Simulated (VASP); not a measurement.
Zr: relaxation of cell and atoms with LAK

Zr:

```
CELL_PARAMETERS angstrom
-1.81000 1.81000 1.81000
1.81000 -1.81000 1.81000
1.81000 1.81000 -1.81000
ATOMIC_POSITIONS crystal
Zr 0.00000 0.00000 0.00000
```

This isn't the form of Zr at room conditions, which is hcp.

```yaml
Program: VASP 6.6.1
Task: relaxation of cell and atoms
Functional: LAK
Potentials_or_basis: VASP PAW PBE potentials, release 64 (Zr_sv)
Cutoff: 600 eV
k_mesh: 10 × 10 × 10
Occupations: methfessel-paxton, width 0.1 eV
Spin: no spin polarisation
Further_INCAR_settings: ALGO = Normal; EDIFF = 1e-06; IBRION = 2; EDIFFG = -0.01; NSW = 40; ISIF = 3
```

```yaml
Relaxed_volume: 24.60 Å³/atom
Relaxed_cell: a = 3.173 Å, b = 3.173 Å, c = 3.173 Å, α = 109.47°, β = 109.47°, γ = 109.47°
Space_group_after_relaxing_to_0.05_Å: Im-3m (No. 229)
Energy_gained_by_relaxing: 8.8 meV/atom
Ionic_steps: 3
Pressure_after_relaxing: 0.0 GPa
Band_gap_on_the_k_mesh: none (metal or under the smearing width)
```

Step by step:
```
step  energy change (eV)  largest force (eV/Å)  pressure (GPa)  volume (Å³)
   1              0.0000                0.0000            3.29        23.72
   2             -0.0016                0.0000           -2.72        25.43
   3             -0.0088                0.0000           -0.01        24.60
```

Final structure:
```cif
data_structure
_symmetry_space_group_name_H-M 'P 1'
_symmetry_Int_Tables_number 1
_cell_length_a 3.1734
_cell_length_b 3.1734
_cell_length_c 3.1734
_cell_angle_alpha 109.471
_cell_angle_beta 109.471
_cell_angle_gamma 109.471
_cell_volume 24.60
loop_
_atom_site_label
_atom_site_type_symbol
_atom_site_fract_x
_atom_site_fract_y
_atom_site_fract_z
_atom_site_occupancy
Zr1 Zr 0.00000 0.00000 0.00000 1
```

Levels at points of the mesh, in eV from the Fermi level:
```tsv
k point	band 2	band 3	band 4	band 5	band 6	band 7	band 8	band 9	band 10
(0.00, 0.00, 0.00)	-27.58	-27.58	-27.58	-5.72	1.34	1.34	1.34	3.67	3.67
(0.50, 0.00, 0.00)	-28.41	-27.84	-27.59	-2.81	-0.49	1.06	3.70	4.31	6.14
(0.50, 0.50, 0.50)	-28.14	-28.14	-28.14	-2.59	-2.59	5.53	5.53	5.53	7.40
```

Wall time 2.8 min on 1 thread of AMD EPYC 9R45 96-Core Processor (Zen 5), on a shared host, peak memory 0.15 GiB.

Caveat: the PAW data sets were made with another functional, which shifts forces and pressure a little. Zero-point motion and thermal expansion aren't in these numbers.
